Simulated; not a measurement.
A plane-wave DFT run (scalar-relativistic PAW potentials unless the input names others): input and command.

```yaml
crystal:
  lattice:
    - [20.0, 0.0, 0.0]
    - [0.0, 20.3, 0.0]
    - [0.0, 0.0, 2.8771987903]
  atoms:
    - { symbol: Ti, position: [0.2734963579, 0.2769664833, 0.0] }
    - { symbol: Ti, position: [0.2695751924, 0.5062135349, 0.0] }
    - { symbol: Ti, position: [0.506396238, 0.2730213628, 0.0] }
    - { symbol: Ti, position: [0.5036259861, 0.503530407, 0.0] }
    - { symbol: Ti, position: [0.4924328316, 0.7255696587, 0.0] }
    - { symbol: Ti, position: [0.7289993269, 0.4926003957, 0.0] }
    - { symbol: Ti, position: [0.3871021867, 0.3887546334, 0.5] }
    - { symbol: Ti, position: [0.3866834655, 0.6103789756, 0.5] }
    - { symbol: Ti, position: [0.6121043142, 0.3883462371, 0.5] }
    - { symbol: Ti, position: [0.621214593, 0.6194347336, 0.5] }
    - { symbol: O, position: [0.34292724, 0.3451321164, 0.0] }
    - { symbol: O, position: [0.3283176611, 0.5827470231, 0.0] }
    - { symbol: O, position: [0.5841445343, 0.3308007382, 0.0] }
    - { symbol: O, position: [0.5667232796, 0.5656808409, 0.0] }
    - { symbol: O, position: [0.3060184413, 0.2255609411, 0.5] }
    - { symbol: O, position: [0.3181715108, 0.4582163641, 0.5] }
    - { symbol: O, position: [0.5255202973, 0.2208770109, 0.5] }
    - { symbol: O, position: [0.5503123866, 0.4509173795, 0.5] }
    - { symbol: O, position: [0.5433047426, 0.6799320845, 0.5] }
    - { symbol: O, position: [0.7823795817, 0.4742469892, 0.5] }
    - { symbol: O, position: [0.4339616196, 0.4350105369, 0.0] }
    - { symbol: O, position: [0.4148716086, 0.6681452395, 0.0] }
    - { symbol: O, position: [0.6706949451, 0.4161954997, 0.0] }
    - { symbol: O, position: [0.6597719427, 0.6574690719, 0.0] }
    - { symbol: O, position: [0.2214217398, 0.3091846698, 0.5] }
    - { symbol: O, position: [0.2166748505, 0.5251430516, 0.5] }
    - { symbol: O, position: [0.4577490853, 0.3209801378, 0.5] }
    - { symbol: O, position: [0.4502635492, 0.549581587, 0.5] }
    - { symbol: O, position: [0.4738188202, 0.7781699352, 0.5] }
    - { symbol: O, position: [0.6826913473, 0.5427388396, 0.5] }
basis:
  ecutwfc: 420
kpoints:
  mp_grid: { grid: [1, 1, 11] }
hamiltonian:
  xc: pbesol
scf:
  max_iter: 75
output:
  forces: true
  eigenvalues: true
  stress: true
```

```bash
dft run input.yaml --threads 4 --pin off --max-ram 11264MiB --backend cpu --events-out ev --progress --plain --runs-dir out
```

Task: What is wrong with this input?

Result: The program refuses it, because of no occupation method (scf.occupations: {"method": "gaussian", "width": 0.05} → not typed). With the sound run's settings it is accepted.

Abridged log:
```
Error: YAML parse error: `scf.occupations.method` is required: fixed only where the cell keeps a band gap throughout the run, explicit beside scf.occupations.values (under evaluate: without them), else a smearing such as fermi_dirac (scf.occupations.width is optional; its entry in the input reference gives the default)
```